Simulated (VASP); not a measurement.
# AgI: relaxation of the cell

AgI, P6_3mc (no. 186), 4 atoms in the cell. TPSS; PAW potentials I, Ag (PBE set).

What the run is for: cell; Relaxation passes: 3.

## Input

INCAR.step1:
```
METAGGA = TPSS
ISMEAR = 0
SIGMA = 0.03
LWAVE = F
LCHARG = F
NSW = 80
PREC = Accurate
LASPH = T
LREAL = F
ALGO = Normal
EDIFF = 1E-7
NELM = 120
GGA_COMPAT = F
IBRION = 2
ISIF = 3
EDIFFG = -0.002
NELMIN = 4
ENCUT = 650
EFERMI = MIDGAP
LMIXTAU = T
KPAR = 8
POTIM = 0.5
```

INCAR.step4, as INCAR.step1 but for:
```
- NSW = 80
- IBRION = 2
- ISIF = 3
- EDIFFG = -0.002
- NELMIN = 4
- POTIM = 0.5
+ ISIF = 2
```

KPOINTS:
```
Automatic mesh
0
Gamma
  7 7 4
  0 0 0
```

POSCAR.step1:
```
AgI
1.0
    4.5900000000      0.0000000000      0.0000000000
   -2.2950000000      3.9750566034      0.0000000000
    0.0000000000      0.0000000000      7.5200000000
I Ag
2 2
Direct
    0.3333333333      0.6666666667      0.5000000000
    0.6666666667      0.3333333333      0.0000000000
    0.3333333333      0.6666666667      0.1300000000
    0.6666666667      0.3333333333      0.6300000000
```

Commands (each step's output is kept before the next begins):
```
cat potpaw_PBE.64/I/POTCAR potpaw_PBE.64/Ag/POTCAR > POTCAR
cp INCAR.step1 INCAR
cp POSCAR.step1 POSCAR
mpirun -np 8 vasp_std > vasp.out
cp CONTCAR POSCAR
mpirun -np 8 vasp_std > vasp.out
cp CONTCAR POSCAR
mpirun -np 8 vasp_std > vasp.out
cp CONTCAR POSCAR
cp INCAR.step4 INCAR
mpirun -np 8 vasp_std > vasp.out
```

## Result

- Volume (A^3): 145.796
- Pressure left (GPa): 0.00
- Ionic steps: 16
- SCF steps in all: 229

Ionic steps (each pass sets up its plane waves anew for its first cell):

| Pass | Step | Energy (eV) | Largest force (eV/A) | Volume (A^3/atom) | Pressure (GPa) | SCF steps |
|---|---|---|---|---|---|---|
| 1 | 1 | -41.82753 | 0.0861 | 34.3016 | 1.79 | 23 |
| 1 | 2 | -41.87371 | 0.0292 | 36.2401 | 0.15 | 16 |
| 1 | 3 | -41.87410 | 0.0247 | 36.4766 | -0.02 | 12 |
| 1 | 4 | -41.87410 | 0.0255 | 36.4322 | 0.01 | 12 |
| 1 | 5 | -41.87424 | 0.0237 | 36.4306 | 0.01 | 7 |
| 1 | 6 | -41.87461 | 0.0170 | 36.4255 | 0.02 | 10 |
| 1 | 7 | -41.87510 | 0.0052 | 36.4152 | 0.02 | 12 |
| 1 | 8 | -41.87516 | 0.0165 | 36.3934 | 0.04 | 13 |
| 1 | 9 | -41.87528 | 0.0074 | 36.4030 | 0.03 | 11 |
| 1 | 10 | -41.87522 | 0.0055 | 36.5493 | -0.07 | 12 |
| 1 | 11 | -41.87536 | 0.0018 | 36.4652 | -0.01 | 11 |
| 1 | 12 | -41.87536 | 0.0016 | 36.4678 | -0.01 | 5 |
| 1 | 13 | -41.87536 | 0.0017 | 36.4303 | 0.01 | 10 |
| 1 | 14 | -41.87536 | 0.0001 | 36.4490 | 0.00 | 9 |
| 2 | 15 | -41.87559 | 0.0001 | 36.4490 | -0.00 | 22 |
| 3 | 16 | -41.87559 | 0.0001 | 36.4490 | -0.00 | 22 |

The volume after each pass is 36.4490, 36.4490, 36.4490 A^3/atom.

VASP 6.6.1 took 667 s on 8 cores (Intel Xeon 6975P-C (Granite Rapids)), a shared host.
